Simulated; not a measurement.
Y2C:

```xyz
3
Lattice="1.8124 1.0464 5.9880 -1.8124 1.0464 5.9880 0.0000 -2.0928 5.9880" Properties=species:S:1:pos:R:3 pbc="T T T"
Y     0.0000    0.0000   13.3305
Y     0.0000    0.0000    4.6335
C     0.0000    0.0000    0.0000
```

Base run:

```yaml
Program: an electronic-structure code
Functional: HSE06 form with a typed share of exact exchange
Potentials_or_basis: built-in PAW
Cutoff: "420 eV (not typed: the program's choice for these potentials)"
k_mesh: 5 × 5 × 5
Occupations: fermi-dirac, width 0.05 eV
Spin: no spin polarisation
```

Its results: band gap on the k mesh 0.51 eV, indirect (least direct gap 0.84 eV); pressure 0.1 GPa; largest force 0.379 eV/Å.

**Question.** After a change of settings the same cell gave: band gap on the k mesh none (metal or under the smearing width); pressure -0.2 GPa; largest force 0.384 eV/Å. Which change was it?
A. screening (1/å) from 0.2 to 0.15; share of exact exchange from 0.4 to 0.25
B. share of exact exchange from 0.4 to 0.5
C. screening (1/å) from 0.2 to 0.1; share of exact exchange from 0.4 to 0.25
D. share of exact exchange from 0.4 to 0.15

**Answer.** D.

Caveats: some runs use coarse meshes; the PAW data sets come from PBE, with cores solved anew for the run's functional, which leaves a small shift of forces and pressure; the thresholds are loose for stress; odd divisions of the mesh miss points on the zone boundary, where band edges often lie, so the gap on the mesh can be too wide (some runs).

Timing: 13 timed runs behind this (inputs of 3 atoms) took 21 to 75 s of wall time each (median 59 s), on 2 threads of Intel Xeon 6975P-C (Granite Rapids) or Intel Xeon at 2.7 GHz. Launch command: `dft run input.yaml --threads 2 --pin off --max-ram 5632MiB --backend cpu --events-out ev --progress --plain --runs-dir out`. The hosts were shared, so the times are rough. The program was a development build.
